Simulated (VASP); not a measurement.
# EuS (Fm-3m) in VASP: a series of runs

The runs below take EuS through band structure, with revPBE, BLYP, PW91.

Program: VASP 6.6.1. These are calculated values, not measurements. Logs are shortened: lines on timing, memory, paths and dates and some standing lists are left out, and cuts for length are marked.

**Experimental background.**

“Crystal-field mediated electronic transitions of EuS up to 35 GPa”, 2022, pmc:8786971 reports, for a powder of EuS at 300 K: band gap 1.72 eV (optical).

The results are compared with them further down.

## 1. The structure

The structure is cubic, space group Fm-3m (No. 225). The conventional cell has a = 5.957 Å, b = 5.957 Å, c = 5.957 Å, α = 90.00°, β = 90.00°, γ = 90.00°. Eu (site symmetry m-3m) has 6 S at 2.98 Å as nearest neighbours. Around S (site symmetry m-3m) lie 6 Eu at 2.98 Å.

## 2. Band structure, revPBE, collinear spin, ferromagnetic start

The input, INCAR:

```
SYSTEM = EuS
PREC     = Accurate       ! precision mode
ENCUT    = 520            ! plane-wave cutoff, eV
EDIFF    = 1E-6           ! SCF threshold, eV
ISMEAR   = -1             ! smearing method
SIGMA    = 0.05           ! smearing width, eV
LREAL    = .False.        ! projectors in reciprocal space
LASPH    = .True.         ! aspherical terms in the spheres
NELM     = 100            ! most SCF steps
ALGO     = Fast           ! electronic algorithm
ISIF     = 2              ! what is computed and relaxed
LWAVE    = .False.        ! write WAVECAR
LCHARG   = .False.        ! write CHGCAR
ISPIN    = 2              ! spin polarisation
MAGMOM   = 7 0            ! initial moments
LORBIT   = 11             ! projections on sites
LMAXMIX  = 6              ! l up to which the mixer works
GGA      = RE             ! functional
```

The input, KPOINTS:

```
Automatic mesh
0
Gamma
  8 8 8
  0 0 0
```

The input, POSCAR:

```
EuS
1.0
    0.0000000000      2.9785000000      2.9785000000
    2.9785000000      0.0000000000      2.9785000000
    2.9785000000      2.9785000000      0.0000000000
Eu S
1 1
Direct
    0.0000000000      0.0000000000      0.0000000000
    0.5000000000      0.5000000000      0.5000000000
```

The input, KPOINTS_OPT:

```
path GXWKGLUWLK,UX
20
line-mode
reciprocal
 0.0000000000  0.0000000000  0.0000000000  G
 0.5000000000  0.0000000000  0.5000000000  X

 0.5000000000  0.0000000000  0.5000000000  X
 0.5000000000  0.2500000000  0.7500000000  W

 0.5000000000  0.2500000000  0.7500000000  W
 0.3750000000  0.3750000000  0.7500000000  K

 0.3750000000  0.3750000000  0.7500000000  K
 0.0000000000  0.0000000000  0.0000000000  G

 0.0000000000  0.0000000000  0.0000000000  G
 0.5000000000  0.5000000000  0.5000000000  L

 0.5000000000  0.5000000000  0.5000000000  L
 0.6250000000  0.2500000000  0.6250000000  U

 0.6250000000  0.2500000000  0.6250000000  U
 0.5000000000  0.2500000000  0.7500000000  W

 0.5000000000  0.2500000000  0.7500000000  W
 0.5000000000  0.5000000000  0.5000000000  L

 0.5000000000  0.5000000000  0.5000000000  L
 0.3750000000  0.3750000000  0.7500000000  K

 0.6250000000  0.2500000000  0.6250000000  U
 0.5000000000  0.0000000000  0.5000000000  X
```

Potentials or basis: VASP PAW PBE potentials, release 64 (Eu, S).

On the command line:

```sh
$ cat potpaw_PBE.64/Eu/POTCAR potpaw_PBE.64/S/POTCAR > POTCAR
$ mpirun -np 1 vasp_std > vasp.out
```

OUTCAR:

```text
SYSTEM = EuS
   PREC = Accurate
   ENCUT = 520
   EDIFF = 1E-6
   ISMEAR = -1
   LREAL = .False.
   LASPH = .True.
   NELM = 100
   ISIF = 2
   ISPIN = 2
   LORBIT = 11
   GGA = RE

 ion  position               nearest neighbor table
   1  0.000  0.000  0.000-   2 2.98   2 2.98   2 2.98   2 2.98   2 2.98   2 2.98
   2  0.500  0.500  0.500-   1 2.98   1 2.98   1 2.98   1 2.98   1 2.98   1 2.98

  LATTYP: Found a face centered cubic cell.
 ALAT       =     5.9570000000

  Lattice vectors:

 A1 = (   0.0000000000,   2.9785000000,   2.9785000000)
 A2 = (   2.9785000000,   0.0000000000,   2.9785000000)
 A3 = (   2.9785000000,   2.9785000000,   0.0000000000)

Analysis of symmetry for initial positions (statically):
=====================================================================
 Subroutine PRICEL returns:
 Original cell was already a primitive cell.

 Routine SETGRP: Setting up the symmetry group for a
 face centered cubic supercell.

 Subroutine GETGRP returns: Found 48 space group operations
 (whereof 48 operations were pure point group operations)
 out of a pool of 48 trial point group operations.

The static configuration has the point symmetry O_h .

Analysis of symmetry for dynamics (positions and initial velocities):
=====================================================================
 Subroutine PRICEL returns:
 Original cell was already a primitive cell.

 Routine SETGRP: Setting up the symmetry group for a
 face centered cubic supercell.

 Subroutine GETGRP returns: Found 48 space group operations
 (whereof 48 operations were pure point group operations)
 out of a pool of 48 trial point group operations.

The dynamic configuration has the point symmetry O_h .

Analysis of structural, dynamic, and magnetic symmetry:
=====================================================================
 Subroutine PRICEL returns:
 Original cell was already a primitive cell.

 Routine SETGRP: Setting up the symmetry group for a
 face centered cubic supercell.

 Subroutine GETGRP returns: Found 48 space group operations
 (whereof 48 operations were pure point group operations)
 out of a pool of 48 trial point group operations.

The overall configuration has the point symmetry O_h .

 Subroutine INISYM returns: Found 48 space group operations
 (whereof 48 operations are pure point group operations),
 and found     1 'primitive' translations

----------------------------------------------------------------------------------------

                                     Primitive cell

  volume of cell :      52.8473

  direct lattice vectors                    reciprocal lattice vectors
     0.000000000  2.978500000  2.978500000    -0.167869733  0.167869733  0.167869733
     2.978500000  0.000000000  2.978500000     0.167869733 -0.167869733  0.167869733
     2.978500000  2.978500000  0.000000000     0.167869733  0.167869733 -0.167869733

  length of vectors
     4.212235096  4.212235096  4.212235096     0.290758907  0.290758907  0.290758907

  position of ions in fractional coordinates (direct lattice)
     0.000000000  0.000000000  0.000000000
     0.500000000  0.500000000  0.500000000

  ion indices of the primitive-cell ions
   primitive index   ion index
                 1           1
                 2           2

----------------------------------------------------------------------------------------

 KPOINTS: Automatic mesh

Automatic generation of k-mesh.
 Grid dimensions read from file:
 generate k-points for:    8    8    8

 Generating k-lattice:

  Cartesian coordinates                     Fractional coordinates (reciprocal lattice)
    -0.020983717  0.020983717  0.020983717     0.125000000  0.000000000  0.000000000
     0.020983717 -0.020983717  0.020983717     0.000000000  0.125000000  0.000000000
     0.020983717  0.020983717 -0.020983717     0.000000000  0.000000000  0.125000000

  Length of vectors
     0.036344863  0.036344863  0.036344863

  Shift w.r.t. Gamma in fractional coordinates (k-lattice)
     0.000000000  0.000000000  0.000000000

 Subroutine IBZKPT returns following result:
 ===========================================

 Found     29 irreducible k-points:

 Following reciprocal coordinates:
            Coordinates               Weight
  0.000000  0.000000  0.000000      1.000000
  0.125000  0.000000  0.000000      8.000000
  0.250000  0.000000  0.000000      8.000000
  0.375000  0.000000  0.000000      8.000000
  0.500000  0.000000  0.000000      4.000000
  0.125000  0.125000  0.000000      6.000000
[... 16 lines left out ...]
  0.500000  0.250000  0.125000     48.000000
 -0.375000  0.250000  0.125000     24.000000
 [... further k-points ...]
   k-points           NKPTS =     29   k-points in BZ     NKDIM =     29   number of bands    NBANDS=     19
   number of dos      NEDOS =    301   number of ions     NIONS =      2
   total plane-waves  NPLWV =  32768
   dimension x,y,z NGX =    32 NGY =   32 NGZ =   32
   dimension x,y,z NGXF=    64 NGYF=   64 NGZF=   64
   ions per type =               1   1
   NGX,Y,Z   is equivalent  to a cutoff of  12.63, 12.63, 12.63 a.u.
   NGXF,Y,Z  is equivalent  to a cutoff of  25.26, 25.26, 25.26 a.u.
 SYSTEM =  EuS
   PREC   = accura    normal or accurate (medium, high low for compatibility)
   ISTART =      0    job   : 0-new  1-cont  2-samecut
   ICHARG =      2    charge: 1-file 2-atom 10-const
   ISPIN  =      2    spin polarized calculation?
   LNONCOLLINEAR =      F non collinear calculations
   LSORBIT =      F    spin-orbit coupling
   LASPH  =      T    aspherical Exc in radial PAW
   ENCUT  =  520.0 eV  38.22 Ry    6.18 a.u.   7.83  7.83  7.83*2*pi/ulx,y,z
   NELM   =    100;   NELMIN=  2; NELMDL= -5     # of ELM steps
   EDIFF  = 0.1E-05   stopping-criterion for ELM
   LREAL  =      F    real-space projection
[... 7 lines left out ...]
   TEBEG  =    0.0;   TEEND  =   0.0 temperature during run
   PSTRESS=    0.0 pullay stress
   NELECT =      23.0000    total number of electrons
   NUPDOWN=      -1.0000    fix difference up-down
   EMIN   =  10.00;   EMAX   =-10.00  energy-range for DOS
   EFERMI =   0.00;   METHOD = LEGACY
   ISMEAR =    -1;   SIGMA  =   0.05  broadening in eV -4-tet -1-fermi 0-gaus
   EFERMI_NEDOS =   21; number of points for ismear=-14 and -15
   IALGO  =     68    algorithm
   IMIX   =      4    mixing-type and parameters
     AMIX     =   0.40;   BMIX     =  1.00
     AMIX_MAG =   1.60;   BMIX_MAG =  1.00
  volume/ion in A,a.u.               =      26.42       178.32
  Fermi-wavevector in a.u.,A,eV,Ry     =   1.240633  2.344456 20.941667  1.539169
  Thomas-Fermi vector in A             =   2.375065
   LORBIT       =     11    0 simple, 1 ext, 2 COOP (PROOUT), +10 PAW based schemes
   GGA     = RE    functional components
   LHFCALC =     F    Hartree Fock is set to
   AEXX    =    0.0000 exact exchange contribution
   IVDW    =     0    specifies the selected vdW correction
   LEPSILON=     F    determine dielectric tensor
   LRPA    =     F    only Hartree local field effects (RPA)
 spin polarized calculation
 RMM-DIIS sequential band-by-band and
  energy-cutoff  :      520.00
  volume of cell :       52.85
 maximum number of plane-waves:      1436
   NGX = 15   NGY = 15   NGZ = 15

 number of electron      23.0000004 magnetization       6.9871080

 Free energy of the ion-electron system (eV)
  ---------------------------------------------------
  ext. energy  EPLUGINS =         0.00000000
  ---------------------------------------------------
  free energy    TOTEN  =       -19.41166077 eV

  energy without entropy =      -19.40192230  energy(sigma->0) =      -19.40679153

 E-fermi :   4.4297     XC(G=0):  -9.5003

 val. band max:        4.3594397731   @ k =   0.1250   0.1250   0.0000
 cond. band min:       4.4560949992   @ k =   0.0000   0.0000   0.0000
 fundamental gap:      0.0966552262
 Fermi energy:         4.4297182085

 spin component 1

 k-point     1 :       0.0000    0.0000    0.0000
  band No.  band energies     occupation
      1     -37.1541      1.00000
      2     -15.8609      1.00000
      3     -15.8609      1.00000
      4     -15.8609      1.00000
      5      -9.0914      1.00000
      6       1.6059      1.00000
[... 11 lines left out ...]
     18       5.4927      0.00000
     19       6.1245      0.00000
[... 485 lines left out ...]
 k-point    24 :      -0.3750    0.2500    0.1250
  band No.  band energies     occupation
      1     -37.1392      1.00000
      2     -16.1252      1.00000
      3     -15.9546      1.00000
      4     -15.9105      1.00000
      5      -8.3918      1.00000
      6      -0.4677      1.00000
[... 11 lines left out ...]
     18       8.4694      0.00000
     19       8.8942      0.00000

 [... further k-points ...]

 spin component 2

 k-point     1 :       0.0000    0.0000    0.0000
  band No.  band energies     occupation
      1     -34.0220      1.00000
      2     -13.5882      1.00000
      3     -13.5882      1.00000
      4     -13.5882      1.00000
      5      -9.0929      1.00000
      6       1.7424      1.00000
[... 11 lines left out ...]
     18       9.1907      0.00000
     19       9.1932      0.00000
[... 485 lines left out ...]
 k-point    24 :      -0.3750    0.2500    0.1250
  band No.  band energies     occupation
      1     -34.0013      1.00000
      2     -13.9870      1.00000
      3     -13.7116      1.00000
      4     -13.6525      1.00000
      5      -8.3408      1.00000
      6      -0.2117      1.00000
[... 11 lines left out ...]
     18       9.8663      0.00000
     19      10.2455      0.00000

 [... further k-points ...]

------------------------ aborting loop because EDIFF is reached ----------------------------------------

  FORCE on cell =-STRESS in cart. coord.  units (eV):
  Direction    XX          YY          ZZ          XY          YZ          ZX
  --------------------------------------------------------------------------------------
  -------------------------------------------------------------------------------------
  Total       -0.3300754     -0.3300754     -0.3300754      0.0000000     -0.0000000      0.0000000
  in kB      -10.0069328    -10.0069328    -10.0069328      0.0000000     -0.0000000      0.0000000
  external PRESSURE =     -10.0069328 kB  Pullay stress =       0.0000000 kB

 VOLUME and BASIS-vectors are now :
 -----------------------------------------------------------------------------
  energy-cutoff  :      520.00
  volume of cell :       52.85
      direct lattice vectors                 reciprocal lattice vectors
     0.000000000  2.978500000  2.978500000    -0.167869733  0.167869733  0.167869733
     2.978500000  0.000000000  2.978500000     0.167869733 -0.167869733  0.167869733
     2.978500000  2.978500000  0.000000000     0.167869733  0.167869733 -0.167869733

 POSITION                                       TOTAL-FORCE (eV/Angst)
 -----------------------------------------------------------------------------------
      0.00000      0.00000      0.00000         0.000000      0.000000      0.000000
      2.97850      2.97850      2.97850        -0.000000     -0.000000     -0.000000
 -----------------------------------------------------------------------------------
    total drift:                                0.000000     -0.000000     -0.000000

  FREE ENERGIE OF THE ION-ELECTRON SYSTEM (eV)
  ---------------------------------------------------
  free  energy   TOTEN  =       -19.4116607676 eV

  energy  without entropy=      -19.4019223023  energy(sigma->0) =      -19.40679153

 total charge

# of ion       s       p       d       f       tot
--------------------------------------------------
    1        2.028   5.775   0.300   6.662  14.766
    2        1.317   2.443   0.000   0.000   3.760
--------------------------------------------------
tot          3.346   8.218   0.300   6.662  18.526

 magnetization (x)

# of ion       s       p       d       f       tot
--------------------------------------------------
    1       -0.015  -0.117   0.092   6.632   6.592
    2       -0.007  -0.071   0.000   0.000  -0.078
--------------------------------------------------
tot         -0.023  -0.187   0.092   6.632   6.514
```

Wall time 6.3 min (1 thread of AMD EPYC 9R45 (Zen 5), shared host); peak memory 0.23 GiB.

What came out:

```
Free energy                                           : -19.4117 eV
Pressure                                              : -1.0 GPa
Band gap along the path                               : none (metal or under the smearing width)
Net moment                                            : 6.99 μB per cell
Site moments                                          : Eu +6.59; S -0.08 μB
Valence electrons inside the program's atomic spheres : Eu 14.77; S 3.76
```

Caveat: the PAW data sets were made with another functional, which shifts forces and pressure a little; spin-orbit coupling is left out, which moves the levels of the heavy elements; a cell with one magnetic atom can't hold antiferromagnetic order, which such compounds often take; without U or exact exchange the f levels are misplaced, which can close gaps and shift moments and volumes.

(Continued in part 2 of 2.)
